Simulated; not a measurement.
**CuNi: equation of state with LDA**

Crystal: CuNi.

```
Cu Ni
1.0
     1.23899    0.71533    4.07152
    -1.23899    0.71533    4.07152
     0.00000   -1.43066    4.07152
Cu Ni
1 1
Direct
  0.00000 0.00000 0.00000
  0.50000 0.50000 0.50000
```

The cell comes from a database or a generator and needn't be the stable form of this composition.

```
Program             : unnamed code
Task                : equation of state
Functional          : LDA
Potentials or basis : all-electron LAPW, scalar-relativistic
Basis error allowed : 0.001 eV/atom
k mesh              : 12 × 12 × 12
Occupations         : fermi-dirac, width 0.05 eV
Spin                : collinear spin, ferromagnetic start
Starting moments    : [0.6, 1.0] μB
```

```yaml
Equilibrium_volume: 10.37 Å³/atom
Bulk_modulus_at_fixed_shape_and_positions: 225 GPa
Pressure_derivative_of_the_bulk_modulus: 4.9
```

Energy against volume, from the lowest point:
| volume (Å³/atom) | energy (meV/atom) |
| --- | --- |
| 10.176 | 2.70 |
| 10.393 | 0.00 |
| 10.609 | 3.57 |
| 10.826 | 12.69 |
| 11.042 | 26.70 |
| 11.259 | 45.00 |
| 11.475 | 67.15 |

All runs of the series together: 5.1 min on 2 threads of Intel(R) Xeon(R) Platinum 8488C (Sapphire Rapids), with other jobs on the host.

Caveat: the cell was scaled at fixed shape and fractional positions, which overstates the stiffness of a crystal with free parameters, most of all of layers and chains; the starting moments weren't kept.
